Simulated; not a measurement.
Something may be wrong with this calculation of TiS2.

The input input.yaml:

```yaml
crystal:
  lattice:
    - [3.1674202201, 0.0, 0.0]
    - [-1.58371011, 2.743066375, 0.0]
    - [0.0, 0.0, 5.2867696815]
  atoms:
    - { symbol: Ti, position: [0.0, 0.0, 0.0] }
    - { symbol: S, position: [0.6666666667, 0.3333333333, 0.75] }
    - { symbol: S, position: [0.3333333333, 0.6666666667, 0.25] }
hamiltonian:
  xc: pbe
  pseudopotentials: { kind: paw, source: dft }
  dispersion: d4
kpoints:
  mp_grid: { grid: [9, 9, 5] }
scf:
  occupations: { method: fermi_dirac, width: 0.3 }
  n_extra_bands: 0
  max_iter: 75
output:
  eigenvalues: true
  wannier:
    kmesh: [4, 4, 4]
    projections: [{ site: 1, l: p }, { site: 2, l: p }, { site: 0, l: d }]
    minimise: true
    write_xyz: true
    disentanglement: { window: [1.6, 23.1], frozen_window: [3.1, 11.4] }
```

Potentials or basis: built-in PAW earlier set.

Command:

```console
$ dft run input.yaml --threads 2 --pin off --max-ram 5120MiB --backend cpu --events-out ev --progress --plain --runs-dir out
```

Output:

```text
Error: inconsistent input (scf.n_extra_bands, scf.occupations.method): n_bands = 12 leaves no empty band above the 12 bands per channel that the deck's 24 electrons occupy, and the occupations search for the Fermi level (a smearing at a finite width, or tetrahedra): a level found among occupied bands alone can fill a metal as an insulator; raise scf.n_extra_bands until at least 13 bands are solved (omitted, it auto-derives to 17) (see scf.n_extra_bands in the input reference)
```

Diagnose the run.

The input was rejected before any iteration. The input holds a flaw that was put in on purpose: too few bands (scf.n_extra_bands = 0; scf.occupations = method fermi_dirac, width 0.3).

The run behind this (3 atoms in its input) lasted 0.05 s of wall time on 2 threads of Intel Xeon Platinum 8375C (Ice Lake). The host was shared with other jobs. The program was a development build.
